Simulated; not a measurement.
Crystal: Al2O3.

```xyz
10
Lattice="2.3988 1.3849 4.4627 -2.3988 1.3849 4.4627 0.0000 -2.7699 4.4627" Properties=species:S:1:pos:R:3 pbc="T T T"
Al    0.0000    0.0000    9.2806
Al    0.0000    0.0000    4.1075
Al    0.0000    0.0000    6.6941
Al    0.0000    0.0000    0.0000
O    -0.6910   -1.2973    5.4640
O    -1.4690   -0.0502    7.9241
O     0.7780   -1.2471    7.9241
O    -0.7780    1.2471    5.4640
O     1.4690    0.0502    5.4640
O     0.6910    1.2973    7.9241
```

Measurements of this composition are mostly on another form, of space group No. 167.

Base run:

- Program: an electronic-structure code
- Functional: r2SCAN
- Potentials or basis: built-in PAW
- Cutoff: 500 eV
- Density cutoff: 2000 eV
- k mesh: 7 × 7 × 7
- Occupations: fermi-dirac, width 0.05 eV
- Spin: no spin polarisation

Its results: band gap on the k mesh 6.94 eV, indirect (least direct gap 6.95 eV); pressure 0.8 GPa; largest force 0.043 eV/Å.

Q: The run is repeated on the same cell with these changes: functional from r2SCAN to BLYP; cutoff from 500 eV to 420 eV; density cutoff from 2000 eV to 1680 eV. What comes out?

A: Band gap on the k mesh 6.30 eV, indirect (least direct gap 6.32 eV); pressure 11.6 GPa; largest force 0.230 eV/Å.

r2SCAN gives the wider gap, since meta-GGAs in the generalised Kohn-Sham scheme recover part of the derivative discontinuity.

Caveats: the PAW data sets come from PBE, with cores solved anew for the run's functional, which leaves a small shift of forces and pressure; the potentials were made for another functional, which shifts forces and pressure (some runs).

Not every run made on this cell is shown here.

Wall times with 10 atoms in the input: BLYP band structure, 7.6 s on 4 threads of Arm Neoverse V2; r2SCAN band structure, 24 s on 4 threads of Intel Xeon at 2.5 GHz (Skylake/Cascade Lake). Launch command: `dft run input.yaml --threads 4 --pin off --max-ram 11264MiB --backend cpu --events-out ev --progress --plain --runs-dir out`. The times give a sense of scale, and aren't a controlled comparison. The hosts were shared, and the program was a development build.
